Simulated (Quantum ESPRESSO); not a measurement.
AgAu, 2 atoms in the cell. Symmetry: P-6m2, No. 187, hexagonal system. Conventional cell: a = 2.935 Å, b = 2.935 Å, c = 4.697 Å, α = 90.00°, β = 90.00°, γ = 120.00°. Au (site symmetry -6m2) is surrounded by 6 Ag at 2.90 Å and 6 Au at 2.94 Å. Ag (site symmetry -6m2) has 6 Au at 2.90 Å and 6 Ag at 2.94 Å as nearest neighbours. The cell comes from a database or a generator and needn't be the stable form of this composition.

- Program: Quantum ESPRESSO 7.5
- Task: relaxation of cell and atoms
- Functional: PBEsol
- Potentials or basis: GBRV 1.5 PBEsol
- Cutoff: 762 eV
- Density cutoff: 6095 eV
- k mesh: 10 × 10 × 6
- Occupations: fermi-dirac, width 0.05 eV
- Spin: no spin polarisation
- ASE optimiser: BFGS
- Mixing beta: 0.5
- Most SCF iterations: 120
- SCF threshold: 4e-10 Ry

Potentials or basis: GBRV 1.5 PBEsol.

The run is started by

```bash
$ OMP_NUM_THREADS=1 python run.py
```

Hardware: 2 MPI ranks on Arm Neoverse V2 (shared host).

Task: How long does it take, and how much memory?

Result: Wall time 2.1 min on 2 MPI ranks on Arm Neoverse V2, on a shared host, peak memory 0.38 GiB a rank. Counts: scf iterations 9, k pools 2, bands 22, ion steps 7, k points 56, g dense 36335.
